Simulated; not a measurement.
**Local coordination and C_Q of ¹¹⁵In**

Computed with an electronic-structure code: DFT, r2SCAN, plane waves and PAW, scalar-relativistic, 500 eV cutoff. Q = 772.0 mb (Pyykkö 2018), I = 9/2. The cells come from the COD and the Materials Project (computed, not necessarily observed phases), with the atoms as given or relaxed (PBE, cell held). Forces reach 0.2 eV/Å in them. Spin–orbit coupling is left out. At most two sites a crystal are listed; metals, magnetic cells and gradients under 0.03 × 10²¹ V/m² (0.12 where the gap is under 1 eV) that symmetry doesn't force to zero are left out, and those under about 0.1 are uncertain even in sign.

| crystal | space group | first shell of In | C_Q (MHz) | η |
| --- | --- | --- | --- | --- |
| CaIn2As2 | P6_3/mmc | 3 As at 2.70 Å; also 1 In at 2.79 Å | -195 | 0.00 |
| InSe | P6_3/mmc | 3 Se at 2.67 Å; also 1 In at 2.81 Å | -218 | 0.00 |
| InCl2 | Pnna | 4 Cl at 2.38 Å | -72.3 | 0.06 |
| Na3Ca3InP4 | P6_3mc | 4 P at 2.54–2.60 Å | ? | ? |
| InSbO4 | P2_1/c | 6 O at 2.09–2.37 Å | ? | ? |
| InCl2 | Pnna | 8 Cl at 3.21–3.39 Å | -18.7 | 0.55 |

Task: Estimate the withheld values.

Result: Na3Ca3InP4 (4 P at 2.54–2.60 Å): C_Q = 75.2 MHz, η = 0.00; InSbO4 (6 O at 2.09–2.37 Å): C_Q = -127 MHz, η = 0.63.

By the number of first neighbours, |C_Q| spans 195 to 218 MHz with 3, 72 to 75 MHz with 4.

In CaIn2As2, InSe small gradients can still move by 0.1 × 10²¹ V/m² or more with the k-mesh.

The crystals are a selection from a larger pool of database entries, not a random sample of it.

Run times: 5 timed runs behind this (inputs of 8 to 24 atoms) took 59 s to 3.7 min of wall time each (median 1.7 min), on 1 to 2 threads of Arm Neoverse V1 or Arm Neoverse V2. Launch command of the longest: `dft run input.yaml --threads 2 --pin off --max-ram 5120MiB --backend cpu --events-out ev --progress --plain --runs-dir out`. The hosts were shared, so the times are rough. The program was a development build.
